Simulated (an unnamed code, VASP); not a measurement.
**One calculation of GaAs, two programs**

```xyz
4
Lattice="4.2314 0.0000 0.0000 -2.1157 3.6645 0.0000 0.0000 0.0000 6.5846" Properties=species:S:1:pos:R:3 pbc="T T T"
Ga    0.0000    2.4430    6.5619
Ga    2.1157    1.2215    3.2696
As    0.0000    2.4430    2.4854
As    2.1157    1.2215    5.7777
```

Change from the starting cell: biaxial strain in the a-b plane, c and atoms relaxed: +4.5 %.

Alike in both runs: functional PBE; k mesh 12 × 12 × 6; occupations gaussian, width 0.02 eV; no spin polarisation.

The unnamed code relaxed the structure, and its values are those at the end. VASP's run is a single point on that final structure, the one shown.

```csv
,VASP,unnamed code
version,VASP 6.6.1,unnamed code
potentials or method,"VASP PAW PBE potentials, release 64 (Ga_d, As)","scalar-relativistic, plane waves, PAW"
plane-wave cutoff (eV),520,420
valence electrons in the cell,36,56
```

VASP gave:

```
gap on the k mesh at the Fermi level (eV) : none
pressure (GPa)                            : -3.5
```

**Question.** What did the unnamed code give for the same quantities?

**Answer.** gap on the k mesh at the Fermi level (eV): none; pressure (GPa): -3.6.

A gap of «none» marks a metal or a gap that the smearing closes. The two sets of potentials don't hold the same shells in valence.

Run times:

- unnamed code: 106 s of wall time on 1 thread of an Intel Xeon Platinum 8488C (Sapphire Rapids), started by `dft run input.yaml --threads 1 --pin off --max-ram 2560MiB --backend cpu --events-out ev --progress --plain --runs-dir out`.

Each time is that of a single run on a host shared with other jobs, which can slow it. The unnamed code's time covers its whole relaxation, of 5 steps. The unnamed code was a development build. These times show the scale of the cost.
